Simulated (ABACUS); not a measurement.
The system is ScB2.

```
CELL_PARAMETERS angstrom
3.15000 0.00000 0.00000
-1.57500 2.72798 0.00000
0.00000 0.00000 3.52000
ATOMIC_POSITIONS crystal
Sc 0.00000 0.00000 0.00000
B 0.66667 0.33333 0.50000
B 0.33333 0.66667 0.50000
```

| Property | Result |
| --- | --- |
| Program | ABACUS 3.10.1 |
| Task | single point |
| Functional | PBE |
| Potentials or basis | PseudoDojo NC SR 0.4.1 PBE standard |
| Cutoff | 1361 eV |
| Density cutoff | 5442 eV |
| Basis | DZP LCAO (the cutoffs set its grid) |
| k mesh | 10 × 10 × 8 |
| Occupations | fermi-dirac, width 0.05 eV |
| Spin | no spin polarisation |

On this cell: pressure -0.3 GPa; largest force under 0.003 eV/Å; band gap on the k mesh none (metal or under the smearing width).

The same run follows on a disturbed copy (atoms moved at random, drawn with an rms of 0.05 Å):

```
CELL_PARAMETERS angstrom
3.15000 0.00000 0.00000
-1.57500 2.72798 0.00000
0.00000 0.00000 3.52000
ATOMIC_POSITIONS crystal
Sc 0.00754 0.99281 0.99273
B 0.64789 0.34442 0.50063
B 0.34732 0.66109 0.48738
```

Problem. What changes?

Solution. The energy (extrapolated to zero smearing) moves by +49.6 meV/atom; pressure 1.4 GPa; largest force 2.238 eV/Å; band gap on the k mesh none (metal or under the smearing width).

Forces in eV/Å, atoms in the order of the input:
```
Sc  -0.407  0.228  0.049
B    2.008 -0.929 -0.338
B   -1.601  0.701  0.289
```

Stress tensor (GPa, compression positive):
```
 2.31 -0.13 -0.01
-0.13  1.04 -0.04
-0.01 -0.04  0.78
```

Caveats: the atomic orbitals were generated for these runs and aren't a published set; the basis of atomic orbitals isn't converged, which shifts pressures, moduli and gaps.

Time and hardware: of two timed runs behind this (PBE single point; inputs of 3 atoms), the shorter needed 10 s of wall time and the longer 19 s, on 4 MPI ranks of Intel Xeon at 2.8 GHz (Skylake/Cascade Lake). Launch command: `OMP_NUM_THREADS=1 mpirun -np 4 abacus > log`. The hosts were shared with other jobs.
